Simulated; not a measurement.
The system is BaIn4.

```
Ba In
1.0
    -2.51484    2.51484    6.03384
     2.51484   -2.51484    6.03384
     2.51484    2.51484   -6.03384
Ba In
1 4
Direct
  0.00000 0.00000 0.00000
  0.25000 0.75000 0.50000
  0.38221 0.38221 0.00000
  0.61779 0.61779 0.00000
  0.75000 0.25000 0.50000
```

The cell comes from a database or a generator and needn't be the stable form of this composition.

```yaml
Program: an electronic-structure code
Task: single point
Functional: PBE
Potentials_or_basis: built-in PAW
Cutoff: "420 eV (not typed: the program's choice for these potentials)"
k_mesh: 8 × 8 × 8
Occupations: fermi-dirac, width 0.05 eV
Spin: no spin polarisation
```

On this cell: pressure 1.0 GPa; largest force 0.085 eV/Å; band gap on the k mesh none (metal or under the smearing width).

The same run follows on a disturbed copy (atoms moved at random, drawn with an rms of 0.05 Å):

```
Ba In
1.0
    -2.51484    2.51484    6.03384
     2.51484   -2.51484    6.03384
     2.51484    2.51484   -6.03384
Ba In
1 4
Direct
  0.99491 0.00133 0.99680
  0.25170 0.76037 0.50358
  0.38019 0.38711 0.00033
  0.61528 0.61601 0.99399
  0.73933 0.24910 0.49213
```

Question: What changes?

Answer: The energy (extrapolated to zero smearing) moves by +1.2 meV/atom; pressure 1.0 GPa; largest force 0.143 eV/Å; band gap on the k mesh none (metal or under the smearing width).

Forces in eV/Å, atoms in the order of the input:
```
Ba  -0.003  0.007  0.026
In  -0.049 -0.038 -0.129
In   0.046 -0.086  0.068
In   0.051  0.020 -0.052
In  -0.046  0.096  0.087
```

Stress tensor (GPa, compression positive):
```
 1.28  0.00  0.04
 0.00  0.54 -0.13
 0.04 -0.13  1.10
```

Run times: of two timed runs behind this (PBE single point; inputs of 5 atoms), the shorter took 8.2 s of wall time and the longer 58 s, on 2 threads of Arm Neoverse V2. Launch command: `dft run input.yaml --threads 2 --pin off --max-ram 5120MiB --backend cpu --events-out ev --progress --plain --runs-dir out`. The hosts were shared, so the times are rough. The program was a development build.
